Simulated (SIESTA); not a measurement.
Crystal: WO3.

```xyz
8
Lattice="5.3031 0.0000 0.0000 0.0000 5.3031 0.0000 0.0000 0.0000 3.9348" Properties=species:S:1:pos:R:3 pbc="T T T"
W     0.0000    2.6515    0.2613
W     2.6515    0.0000    3.6735
O     0.0000    2.6515    1.9910
O     2.6515    0.0000    1.9438
O     1.3258    1.3258    0.0000
O     3.9773    1.3258    0.0000
O     3.9773    3.9773    0.0000
O     1.3258    3.9773    0.0000
```

Base run:

```yaml
Program: SIESTA 5.4.2
Functional: LDA
Potentials_or_basis: PseudoDojo 0.4 standard (LDA files)
Basis: DZP (energy shift 0.003 Ry; two zetas on semicore shells)
Grid_cutoff: 800 Ry
Energy_shift: 0.003 Ry
k_mesh: 5 × 5 × 7
Occupations: fermi-dirac, width 0.05 eV
Spin: no spin polarisation
```

Its results: band gap on the k mesh 0.25 eV, indirect (least direct gap 0.27 eV); pressure 5.0 GPa; largest force 1.587 eV/Å.

Q: The run is repeated on the same cell with these changes: functional from LDA to PBEsol; potentials or basis from PseudoDojo 0.4 standard (LDA files) to PseudoDojo 0.4 standard (PBEsol files). What comes out?

A: Band gap on the k mesh 0.29 eV, indirect (least direct gap 0.30 eV); pressure 10.4 GPa; largest force 1.802 eV/Å.

Caveats: short orbitals over semicore shells can move pressures by several GPa; spin-orbit coupling is left out, which moves the levels of the heavy elements; the cell was measured hot, at 1200 K; the basis of atomic orbitals isn't converged, which shifts pressures, moduli and gaps; forces of over 1 eV/Å show positions far from the minimum, so gaps and moduli don't describe the material at rest.

Wall time of the runs with 8 atoms in the input: LDA band structure, 84 s; PBEsol band structure, 90 s. They ran on one thread of Arm Neoverse V2. Launch command: `siesta < WO3.fdf > WO3.out 2>&1`. Each time covers all that its run computed. The hosts were shared, so the times are rough.
